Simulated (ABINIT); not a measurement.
# Si (P6/mmm) in ABINIT: reference runs

How does Si come out in PBE? The cell is run as given and disturbed.

Everything below comes from runs of ABINIT 10.8.3 (patched build). Logs are shortened: lines on timing, memory, paths and dates and some standing lists are left out, and cuts for length are marked. The log counts tension as positive stress, the text compression.

**1. The crystal as given**

Symmetry: P6/mmm, No. 191, hexagonal system. Conventional cell: a = 2.621 Å, b = 2.621 Å, c = 2.466 Å, α = 90.00°, β = 90.00°, γ = 120.00°. Si (site symmetry 6/mmm) is surrounded by 8 Si at 2.47 to 2.62 Å.

This isn't the form of Si at room conditions, which is diamond.

**2. Single point, PBE**

File run.abi:

```
# Pseudopotentials
pp_dirpath "./"
pseudos "Si.GGA_PBE-JTH.xml"

# Structure
structure "poscar:POSCAR"
natom 1

# Plane-wave basis
ecut 15.0
pawecutdg 30.0
pawxcdev 0

# k points
kptopt 1
ngkpt 12 12 11
nshiftk 1
shiftk 0.0 0.0 0.0

# Exchange and correlation
ixc 11

# Bands and occupations
nband 6
occopt 3
tsmear 0.05 eV

# SCF cycle
nstep 100
tolvrs 1.0e-9

# Output
iomode 3
prtwf 0
prtden 0
prteig 0
prtebands 0
enunit 2
```

File POSCAR:

```
Si
1.0
    2.6205428149      0.0000000000      0.0000000000
   -1.3102714075      2.2694566494      0.0000000000
    0.0000000000      0.0000000000      2.4663543900
Si
1
Direct
    0.0000000000      0.0000000000      0.0000000000  Si
```

Potentials or basis: JTH PAW PBE v2.0.

Command:

```bash
$ abinit run.abi > log 2>&1
```

run.abo:

```text
.Version 10.8.3 of ABINIT
 Symmetries : space group P6/m m m (#191); Bravais hP (primitive hexag.)
================================================================================
 Values of the parameters that define the memory need of the present run
     intxc =       0    ionmov =       0      iscf =      17    lmnmax =       8
     lnmax =       4     mgfft =      18  mpssoang =       2    mqgrid =    3001
     natom =       1  nloc_mem =       2    nspden =       1   nspinor =       1
    nsppol =       1      nsym =      24    n1xccc =       1    ntypat =       1
    occopt =       3   xclevel =       2
       mpw =         288          nfft =        5832          nkpt =         114
 PAW method is used; the additional fine FFT grid is defined by:
   mgfftf=        27    nfftf =     17496
================================================================================
================================================================================

--------------------------------------------------------------------------------
------------- Echo of variables that govern the present computation ------------
--------------------------------------------------------------------------------
 -outvars: echo values of preprocessed input variables --------
            acell      1.0000000000E+00  1.0000000000E+00  1.0000000000E+00 Bohr
              amu      2.80855000E+01
             ecut      1.50000000E+01 Hartree
           enunit           2
                       outvar_i_n : Printing only first  50 k-points.
              ixc          11
                       outvar_i_n : Printing only first  50 k-points.
         kptrlatt       12    0    0      0   12    0      0    0   11
          kptrlen      5.12680776E+01
            natom           1
            nband           6
            ngfft          18      18      18
          ngfftdg          27      27      24
             nkpt         114
            nstep         100
             nsym          24
           ntypat           1
                       prtocc : prtvol=0, do not print more k-points.
           occopt           3
        pawecutdg      3.00000000E+01 Hartree
         pawxcdev           0
           prtden           0
        prtebands           0
           prteig           0
            prtwf           0
            rprim      4.9521082214E+00  0.0000000000E+00  0.0000000000E+00
                      -2.4760541108E+00  4.2886515220E+00  0.0000000000E+00
                       0.0000000000E+00  0.0000000000E+00  4.6607343265E+00
          spgroup         191
           tolvrs      1.00000000E-09
           tsmear      1.83746611E-03 Hartree
            typat      1
           useylm           1
                       outvars : Printing only first  50 k-points.
            znucl       14.00000

================================================================================

 chkinp: Checking input parameters for consistency.

================================================================================
== DATASET  1 ==================================================================

--- !DatasetInfo
iteration_state: {dtset: 1, }
dimensions: {natom: 1, nkpt: 114, mband: 6, nsppol: 1, nspinor: 1, nspden: 1, mpw: 288, }
cutoff_energies: {ecut:  15.0, pawecutdg:  30.0, }
electrons: {nelect:   4.00000000E+00, charge:   0.00000000E+00, occopt:   3.00000000E+00, tsmear:   1.83746611E-03, }
meta: {optdriver: 0, ionmov: 0, optcell: 0, iscf: 17, paral_kgb: 0, }
...

 Exchange-correlation functional for the present dataset will be:
  GGA: Perdew-Burke-Ernzerhof functional - ixc=11
  J.P.Perdew, K.Burke, M.Ernzerhof, PRL 77, 3865 (1996)

 Real(R)+Recip(G) space primitive vectors, cartesian coordinates (Bohr,Bohr^-1):
 R(1)=  4.9521082  0.0000000  0.0000000  G(1)=  0.2019342  0.1165868  0.0000000
 R(2)= -2.4760541  4.2886515  0.0000000  G(2)=  0.0000000  0.2331735  0.0000000
 R(3)=  0.0000000  0.0000000  4.6607343  G(3)=  0.0000000  0.0000000  0.2145585
 Unit cell volume ucvol=  9.8984053E+01 bohr^3
 Angles (23,13,12)=  9.00000000E+01  9.00000000E+01  1.20000000E+02 degrees

 Coarse grid specifications (used for wave-functions):

 getcut: wavevector=  0.0000  0.0000  0.0000  ngfft=  18  18  18
         ecut(hartree)=     15.000   => boxcut(ratio)=   2.08912

 Fine grid specifications (used for densities):

 getcut: wavevector=  0.0000  0.0000  0.0000  ngfft=  27  27  24
         ecut(hartree)=     30.000   => boxcut(ratio)=   2.08848

--- Pseudopotential description ------------------------------------------------
- pspini: atom type   1  psp file is ./Si.GGA_PBE-JTH.xml
 Pseudopotential format is: paw10
 basis_size (lnmax)=  4 (lmn_size=  8), orbitals=   0   0   1   1
 Spheres core radius: rc_sph= 1.90944987
 Shapefunction is BESSEL type: shapef(r,l)=aa(1,l)*jl(q(1,l)*r)+aa(2,l)*jl(q(2,l)*r)
 Radius for shape functions =  1.60149249
 Compensation charge density is not taken into account in XC energy/potential

   1.89291167E+01                                ecore*ucvol(ha*bohr**3)
--------------------------------------------------------------------------------

================================================================================

--- !BeginCycle
iteration_state: {dtset: 1, }
solver: {iscf: 17, nstep: 100, nline: 4, wfoptalg: 10, }
tolerances: {tolvrs: 1.00E-09, }
...

     iter   Etot(hartree)      deltaE(h)  residm     nres2
 ETOT  1  -3.9366944153806    -3.937E+00 4.346E-01 6.577E-01
 ETOT  2  -3.9755581966684    -3.886E-02 4.266E-02 1.781E-01
 ETOT  3  -3.9753910993915     1.671E-04 3.663E-03 5.335E-02
 ETOT  4  -3.9753159396428     7.516E-05 9.251E-04 5.737E-04
 ETOT  5  -3.9753096610014     6.279E-06 5.449E-04 6.664E-06
 ETOT  6  -3.9753089652133     6.958E-07 1.318E-04 2.731E-07
 ETOT  7  -3.9753089490249     1.619E-08 1.134E-04 1.498E-08
 ETOT  8  -3.9753089496677    -6.428E-10 2.923E-05 7.906E-09
 ETOT  9  -3.9753089496822    -1.449E-11 2.883E-05 9.680E-11

 At SCF step    9       nres2   =  9.68E-11 < tolvrs=  1.00E-09 =>converged.

 Cartesian components of stress tensor (hartree/bohr^3)
  sigma(1 1)= -5.63671665E-05  sigma(3 2)=  0.00000000E+00
  sigma(2 2)= -5.63671665E-05  sigma(3 1)=  0.00000000E+00
  sigma(3 3)= -1.98846495E-04  sigma(2 1)=  4.13222332E-14

--- !ResultsGS
iteration_state: {dtset: 1, }
comment   : Summary of ground state results
lattice_vectors:
- [  4.9521082,   0.0000000,   0.0000000, ]
- [ -2.4760541,   4.2886515,   0.0000000, ]
- [  0.0000000,   0.0000000,   4.6607343, ]
lattice_lengths: [   4.95211,    4.95211,    4.66073, ]
lattice_angles: [ 90.000,  90.000, 120.000, ] # degrees, (23, 13, 12)
lattice_volume:   9.8984053E+01
convergence: {deltae: -1.449E-11, res2:  9.680E-11, residm:  2.883E-05, diffor: null, }
etotal    :  -3.97530895E+00
entropy   :   0.00000000E+00
fermie    :   3.28784830E-01
cartesian_stress_tensor: # hartree/bohr^3
- [ -5.63671665E-05,   4.13222332E-14,   0.00000000E+00, ]
- [  4.13222332E-14,  -5.63671665E-05,   0.00000000E+00, ]
- [  0.00000000E+00,   0.00000000E+00,  -1.98846495E-04, ]
pressure_GPa:   3.0557E+00
xred      :
- [  0.0000E+00,   0.0000E+00,   0.0000E+00, Si]
cartesian_forces: # hartree/bohr
- [ -0.00000000E+00,  -0.00000000E+00,  -0.00000000E+00, ]
force_length_stats: {min:   0.00000000E+00, max:   0.00000000E+00, mean:   0.00000000E+00, }
...

 Integrated electronic density in atomic spheres:
 ------------------------------------------------
 Atom  Sphere_radius  Integrated_density
    1        1.90945          1.49505922

================================================================================

 ----iterations are completed or convergence reached----

 Mean square residual over all n,k,spin=   11.557E-08; max=  28.831E-06
 reduced coordinates (array xred) for    1 atoms
       0.000000000000      0.000000000000      0.000000000000
 rms dE/dt=  0.0000E+00; max dE/dt=  0.0000E+00; dE/dt below (all hartree)
    1       0.000000000000      0.000000000000      0.000000000000

 cartesian coordinates (angstrom) at end:
    1      0.00000000000000     0.00000000000000     0.00000000000000

 cartesian forces (hartree/bohr) at end:
    1     -0.00000000000000    -0.00000000000000    -0.00000000000000
 frms,max,avg= 0.0000000E+00 0.0000000E+00   0.000E+00  0.000E+00  0.000E+00 h/b

 cartesian forces (eV/Angstrom) at end:
    1     -0.00000000000000    -0.00000000000000    -0.00000000000000
 frms,max,avg= 0.0000000E+00 0.0000000E+00   0.000E+00  0.000E+00  0.000E+00 e/A
 length scales=  1.000000000000  1.000000000000  1.000000000000 bohr
              =  0.529177210544  0.529177210544  0.529177210544 angstroms
 Fermi (or HOMO) energy (hartree) =   0.32878   Average Vxc (hartree)=  -0.41025
 Eigenvalues (hartree) for nkpt= 114  k points:
 kpt#   1, nband=  6, wtk=  0.00063, kpt=  0.0000  0.0000  0.0000 (reduced coord)
  -0.19018    0.61314    0.62314    0.71027    0.71027    0.79168
      occupation numbers for kpt#   1
   2.00000    0.00000    0.00000    0.00000    0.00000    0.00000
 prteigrs : prtvol=0 or 1, do not print more k-points.

 Fermi (or HOMO) energy (eV) =   8.94669   Average Vxc (eV)= -11.16351
 Eigenvalues (   eV  ) for nkpt= 114  k points:
 kpt#   1, nband=  6, wtk=  0.00063, kpt=  0.0000  0.0000  0.0000 (reduced coord)
  -5.17517   16.68436   16.95641   19.32735   19.32735   21.54258
 prteigrs : prtvol=0 or 1, do not print more k-points.

--- !EnergyTerms
iteration_state     : {dtset: 1, }
comment             : Components of total free energy in Hartree
kinetic             :  1.54781549307654E+00
hartree             :  3.92697786907433E-02
xc                  : -2.41668947758973E+00
Ewald energy        : -4.94707496272730E+00
psp_core            :  1.91234002988435E-01
local_psp           : -2.26390363987300E-01
PAW spherical_terms :  1.83663994361971E+00
internal            : -3.97519558592890E+00
'-kT*entropy'       : -1.14750382358971E-04
total_energy        : -3.97531033631126E+00
total_energy_eV     : -1.08173705009006E+02
...

--- !EnergyTermsDC
iteration_state     : {dtset: 1, }
comment             : '"Double-counting" decomposition of free energy'
band_energy         :  4.94121841743263E-01
Ewald energy        : -4.94707496272730E+00
psp_core            :  1.91234002988435E-01
xc_dc               : -7.14431727084714E-01
PAW spherical_terms :  1.00095664578048E+00
internal            : -3.97519419929983E+00
'-kT*entropy'       : -1.14750382358971E-04
total_energy_dc     : -3.97530894968219E+00
total_energy_dc_eV  : -1.08173667276907E+02
...

--- !EnergyTermsWithPAWCore
iteration_state     : {dtset: 1, }
comment             : 'Components of total free energy, including PAW core contributions'
Total energy        : -2.90024471936384E+02
Total energy DC     : -2.90024470549755E+02
Total energy (eV)   : -7.89196792664764E+03
Total energy DC (eV): -7.89196788891554E+03
...

 Cartesian components of stress tensor (hartree/bohr^3)
  sigma(1 1)= -5.63671665E-05  sigma(3 2)=  0.00000000E+00
  sigma(2 2)= -5.63671665E-05  sigma(3 1)=  0.00000000E+00
  sigma(3 3)= -1.98846495E-04  sigma(2 1)=  4.13222332E-14

-Cartesian components of stress tensor (GPa)         [Pressure=  3.0557E+00 GPa]
- sigma(1 1)= -1.65837929E+00  sigma(3 2)=  0.00000000E+00
- sigma(2 2)= -1.65837929E+00  sigma(3 1)=  0.00000000E+00
- sigma(3 3)= -5.85026587E+00  sigma(2 1)=  1.21574207E-09

== END DATASET(S) ==============================================================
================================================================================

 -outvars: echo values of variables after computation  --------
            acell      1.0000000000E+00  1.0000000000E+00  1.0000000000E+00 Bohr
           etotal     -3.9753089497E+00
            fcart     -0.0000000000E+00 -0.0000000000E+00 -0.0000000000E+00
            rprim      4.9521082214E+00  0.0000000000E+00  0.0000000000E+00
                      -2.4760541108E+00  4.2886515220E+00  0.0000000000E+00
                       0.0000000000E+00  0.0000000000E+00  4.6607343265E+00
           strten     -5.6367166472E-05 -5.6367166459E-05 -1.9884649531E-04
                       0.0000000000E+00  0.0000000000E+00  4.1322233178E-14
 Calculation completed.
```

Wall time 5 s (1 thread of Arm Neoverse V1, shared host); peak memory 0.08 GiB.

What came out:

```
Free energy                                           : -108.1737 eV
Pressure                                              : 3.1 GPa
Band gap on the k mesh                                : none (metal or under the smearing width)
Valence electrons inside the program's atomic spheres : Si 1.50 (radii [1.0104] Å)
```

Levels at points of the mesh, in eV from the Fermi level:
```
           k point  band 1  band 2  band 3  band 4  band 5
(0.00, 0.00, 0.00)  -14.12    7.74    8.01   10.38   10.38
(0.50, 0.00, 0.00)   -7.61   -6.80    5.17    6.69   12.89
```

(Continued in part 2 of 2.)
